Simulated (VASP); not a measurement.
# Si in VASP: one cell, several levels of theory, part 2 of 2

VASP 6.6.1, plane waves, PAW.

## Step 3: r2SCAN

File INCAR:

```
ENCUT = 520.000000
SIGMA = 0.010000
EDIFF = 1.00e-07
ALGO = Normal
METAGGA = R2SCAN
PREC = Accurate
IBRION = -1
ISIF = 2
ISMEAR = 0
NBANDS = 11
NELM = 120
NSW = 0
LASPH = .TRUE.
LCHARG = .FALSE.
LWAVE = .FALSE.
LREAL = .FALSE.
```

File KPOINTS:

```
KPOINTS created by Atomic Simulation Environment
0
Gamma
8 8 8
0 0 0
```

File KPOINTS_OPT:

```
special points
7
Reciprocal
0.0000000000 0.0000000000 0.0000000000 1
0.5000000000 0.0000000000 0.5000000000 1
0.6250000000 0.2500000000 0.6250000000 1
0.3750000000 0.3750000000 0.7500000000 1
0.5000000000 0.5000000000 0.5000000000 1
0.5000000000 0.2500000000 0.7500000000 1
0.0000000000 0.4192710000 0.4192710000 1
```

File POSCAR:

```
Si
 1.0000000000000000
    -0.0000000000000000    2.7221188956873603    2.7221188956873603
     2.7221188956873603   -0.0000000000000000    2.7221188956873603
     2.7221188956873603    2.7221188956873603   -0.0000000000000000
 Si
   2
Cartesian
  0.0000000000000000 -0.0000000000000000 -0.0000000000000000
  1.3610594478436802  1.3610594478436802  1.3610594478436802
```

On the command line:

```console
$ mpirun -np 1 vasp_std
```

Standard output, without the iteration lines:

```text
POSCAR found type information on POSCAR Si
 POSCAR found :  1 types and       2 ions
 -----------------------------------------------------------------------------
|                                                                             |
|                                                                             |
|     You enforced a specific xc type in the INCAR file but a different       |
|     I HOPE YOU KNOW WHAT YOU ARE DOING!                                     |
|                                                                             |
 -----------------------------------------------------------------------------

 LDA part: xc-table for (None), standard interpolation
 POSCAR, INCAR and KPOINTS ok, starting setup
 FFT: planning ... GRIDC
 FFT: planning ... GRID_SOFT
 FFT: planning ... GRID
 WAVECAR not read
 entering main loop
 Start KPOINTS_OPT (optional k-point list driver)
k-point batch [1-7\7]
```

OSZICAR:

```text
N       E                     dE             d eps       ncg     rms          rms(c)
DAV:   1    -0.119896992325E+01   -0.11990E+01   -0.33921E+03   638   0.587E+02
DAV:   2    -0.181859362910E+02   -0.16987E+02   -0.16394E+02   886   0.858E+01
DAV:   3    -0.187105670867E+02   -0.52463E+00   -0.52279E+00   821   0.124E+01
DAV:   4    -0.187144102914E+02   -0.38432E-02   -0.38429E-02   770   0.133E+00
DAV:   5    -0.187144431306E+02   -0.32839E-04   -0.32839E-04   785   0.116E-01    0.599E+00
DAV:   6    -0.175498689204E+02    0.11646E+01   -0.13232E-01   704   0.213E+00    0.411E+00
DAV:   7    -0.175479066280E+02    0.19623E-02   -0.14601E-01   689   0.186E+00    0.305E-01
DAV:   8    -0.175469992832E+02    0.90734E-03   -0.57555E-03   722   0.420E-01    0.404E-01
DAV:   9    -0.175471237334E+02   -0.12445E-03   -0.32506E-04   743   0.142E-01    0.413E-02
DAV:  10    -0.175471372247E+02   -0.13491E-04   -0.69196E-06   737   0.194E-02    0.130E-02
DAV:  11    -0.175471407180E+02   -0.34933E-05   -0.13917E-06   749   0.787E-03    0.309E-03
DAV:  12    -0.175471407195E+02   -0.15473E-08   -0.62091E-08   526   0.160E-03
   1 F= -.17547141E+02 E0= -.17547141E+02  d E =-.275910E-23
       N       E                     dE             ncg
DAV:   1     0.723226819382E+03   -0.15101E+04      154
DAV:   2     0.596538651510E+03   -0.12669E+03      194
DAV:   3     0.591437083418E+03   -0.51016E+01      197
DAV:   4     0.591395851772E+03   -0.41232E-01      203
DAV:   5     0.591395572875E+03   -0.27890E-03      197
DAV:   6     0.591395569685E+03   -0.31894E-05      219
DAV:   7     0.591395569657E+03   -0.28283E-07      194
```

From OUTCAR:

```text
k-points           NKPTS =     29   k-points in BZ     NKDIM =     29   number of bands    NBANDS=     11

   NELECT =       8.0000    total number of electrons

   dimension x,y,z NGX =    30 NGY =   30 NGZ =   30
   dimension x,y,z NGXF=    60 NGYF=   60 NGZF=   60

  energy-cutoff  :      520.00
  volume of cell :       40.34
      direct lattice vectors                 reciprocal lattice vectors
     0.000000000  2.722118896  2.722118896    -0.183680441  0.183680441  0.183680441
     2.722118896  0.000000000  2.722118896     0.183680441 -0.183680441  0.183680441
     2.722118896  2.722118896  0.000000000     0.183680441  0.183680441 -0.183680441

 k-points in reciprocal lattice and weights: KPOINTS created by Atomic Simulation Env
   0.00000000  0.00000000  0.00000000       0.002
   0.12500000  0.00000000  0.00000000       0.016
   0.25000000  0.00000000  0.00000000       0.016
   0.37500000  0.00000000  0.00000000       0.016
   0.50000000  0.00000000  0.00000000       0.008
   0.12500000  0.12500000  0.00000000       0.012
   0.25000000  0.12500000  0.00000000       0.047
   0.37500000  0.12500000  0.00000000       0.047
[... 21 more k-points ...]

 E-fermi :   5.7293

 k-point     1 :       0.0000    0.0000    0.0000
  band No.  band energies     occupation
      1      -6.8102      2.00000
      2       5.6630      2.00000
      3       5.6630      2.00000
      4       5.6630      2.00000
      5       8.4178      0.00000
      6       8.4178      0.00000
      7       8.4178      0.00000
      8       9.5602      0.00000
      9      13.7856      0.00000
     10      13.7856      0.00000
     11      14.3310      0.00000

 k-point     2 :       0.1250    0.0000    0.0000
  band No.  band energies     occupation
      1      -6.5967      2.00000
      2       4.0300      2.00000
      3       5.3601      2.00000
      4       5.3601      2.00000
      5       8.4452      0.00000
      6       8.8643      0.00000
      7       8.8643      0.00000
      8      10.8735      0.00000
      9      13.3101      0.00000
     10      13.3101      0.00000
     11      15.1188      0.00000

 k-point     3 :       0.2500    0.0000    0.0000
  band No.  band energies     occupation
      1      -5.9740      2.00000
      2       1.6067      2.00000
      3       4.8632      2.00000
      4       4.8632      2.00000
      5       8.0059      0.00000
      6       9.4158      0.00000
      7       9.4158      0.00000
      8      13.1562      0.00000
      9      13.2875      0.00000
     10      13.2875      0.00000
     11      15.3409      0.00000

 k-point     4 :       0.3750    0.0000    0.0000
  band No.  band energies     occupation
      1      -5.0407      2.00000
      2      -0.5028      2.00000
      3       4.5160      2.00000
      4       4.5160      2.00000
      5       7.6474      0.00000
      6       9.3673      0.00000
      7       9.3673      0.00000
      8      14.1451      0.00000
      9      14.7540      0.00000
     10      14.7540      0.00000
     11      16.0686      0.00000

 k-point     5 :       0.5000    0.0000    0.0000
  band No.  band energies     occupation
      1      -4.3769      2.00000
      2      -1.5686      2.00000
      3       4.3969      2.00000
      4       4.3969      2.00000
      5       7.5196      0.00000
      6       9.2539      0.00000
      7       9.2539      0.00000
      8      13.9895      0.00000
      9      16.8056      0.00000
     10      16.8056      0.00000
     11      17.7079      0.00000

 k-point     6 :       0.1250    0.1250    0.0000
  band No.  band energies     occupation
      1      -6.5247      2.00000
      2       4.3217      2.00000
      3       4.8209      2.00000
      4       4.8209      2.00000
      5       7.8797      0.00000
      6       9.6179      0.00000
      7       9.6179      0.00000
      8      10.5468      0.00000
      9      12.6075      0.00000
     10      14.1055      0.00000
     11      15.4256      0.00000

 k-point     7 :       0.2500    0.1250    0.0000
  band No.  band energies     occupation
      1      -6.0345      2.00000
      2       2.3423      2.00000
      3       4.2824      2.00000
      4       4.3853      2.00000
      5       8.0380      0.00000
      6       9.7017      0.00000
      7      10.4282      0.00000
      8      10.7787      0.00000
      9      13.7371      0.00000
     10      14.3058      0.00000
     11      16.4097      0.00000

 k-point     8 :       0.3750    0.1250    0.0000
  band No.  band energies     occupation
      1      -5.1828      2.00000
      2       0.1881      2.00000
      3       3.7739      2.00000
      4       3.9976      2.00000
      5       8.1768      0.00000
      6       9.6205      0.00000
      7      10.4297      0.00000
      8      11.5324      0.00000
      9      15.5185      0.00000
     10      15.6514      0.00000
     11      16.3300      0.00000

 k-point     9 :       0.5000    0.1250    0.0000
  band No.  band energies     occupation
      1      -4.2849      2.00000
      2      -1.3396      2.00000
      3       3.3083      2.00000
      4       4.0198      2.00000
      5       8.1407      0.00000
      6       9.4872      0.00000
      7      10.0512      0.00000
      8      13.5364      0.00000
      9      15.2700      0.00000
     10      16.7494      0.00000
     11      17.9480      0.00000

 k-point    10 :      -0.3750    0.1250    0.0000
  band No.  band energies     occupation
      1      -4.5394      2.00000
      2      -0.9531      2.00000
      3       3.1178      2.00000
      4       4.3288      2.00000
      5       8.3231      0.00000
      6       9.5924      0.00000
      7       9.8078      0.00000
      8      14.1430      0.00000
      9      14.2480      0.00000
     10      15.4858      0.00000
     11      17.5623      0.00000

 k-point    11 :      -0.2500    0.1250    0.0000
  band No.  band energies     occupation
      1      -5.5029      2.00000
      2       0.8770      2.00000
      3       3.2741      2.00000
      4       4.8443      2.00000
      5       8.6927      0.00000
      6       9.6005      0.00000
      7       9.8222      0.00000
      8      12.4463      0.00000
      9      12.5396      0.00000
     10      16.2044      0.00000
     11      16.3755      0.00000

[... the tables of k-points 12 to 29 left out ...]

  Total       -0.0578009     -0.0578009     -0.0578009      0.0000000      0.0000000      0.0000000
  in kB       -2.2955873     -2.2955873     -2.2955873      0.0000000      0.0000000      0.0000000
  external PRESSURE =      -2.2955873 kB  Pullay stress =       0.0000000 kB

 POSITION                                       TOTAL-FORCE (eV/Angst)
 -----------------------------------------------------------------------------------
      0.00000      0.00000      0.00000         0.000000      0.000000      0.000000
      1.36106      1.36106      1.36106        -0.000000     -0.000000     -0.000000
 -----------------------------------------------------------------------------------
    total drift:                               -0.000000     -0.000000     -0.000000

  FREE ENERGIE OF THE ION-ELECTRON SYSTEM (eV)
  ---------------------------------------------------
  free  energy   TOTEN  =       -17.5471407195 eV

  energy  without entropy=      -17.5471407195  energy(sigma->0) =      -17.54714072
```

Hardware: 1 MPI rank of Intel Xeon Platinum 8488C, shared host.

The levels at the points of KPOINTS_OPT are read from vasprun.xml.

Levels at the named points, in eV from the top of band v (v: the last filled band by count, c: the next):

| point | v−1 | v | c | c+1 |
| --- | --- | --- | --- | --- |
| Γ | 0.00 | 0.00 | 2.75 | 2.75 |
| X | -2.99 | -2.99 | 0.93 | 0.93 |
| U | -4.46 | -2.54 | 1.44 | 4.47 |
| K | -4.46 | -2.54 | 1.44 | 4.47 |
| L | -1.27 | -1.27 | 1.86 | 3.59 |
| W | -3.99 | -3.99 | 4.60 | 4.60 |

r2SCAN gives an indirect gap of 0.78 eV, from Γ to (0.00, 0.42, 0.42); the least direct gap is 2.75 eV. The pressure is -0.23 GPa; the forces vanish within 0.01 eV/Å.

## Step 4: Summary

What follows sums up all 2 parts.

```
 level  gap (eV)  pressure (GPa)  unnamed: gap (eV)  unnamed: pressure (GPa)
   PBE      0.59            1.23              0.58                    1.31
r2SCAN      0.78           -0.23              0.77                    0.01
```

The gap spans 0.59 eV (PBE) to 0.78 eV (r2SCAN). A measured gap is 1.12 eV (indirect; 300 K; “Enhanced near-infrared absorber: two-step fabricated structured black silicon and its device application”, 2018, pmc:6179974). The misses are: PBE -0.53, r2SCAN -0.34 eV; r2SCAN comes nearest. The calculation is for fixed nuclei; the measurement holds lattice motion too. The pressure is highest with PBE (1.2 GPa) and lowest with r2SCAN (-0.2 GPa), which orders the cells that they would relax to. The two programs agree on the gap within 0.02 eV, far less than the spread between functionals. The two codes have different PAW datasets and cutoffs.
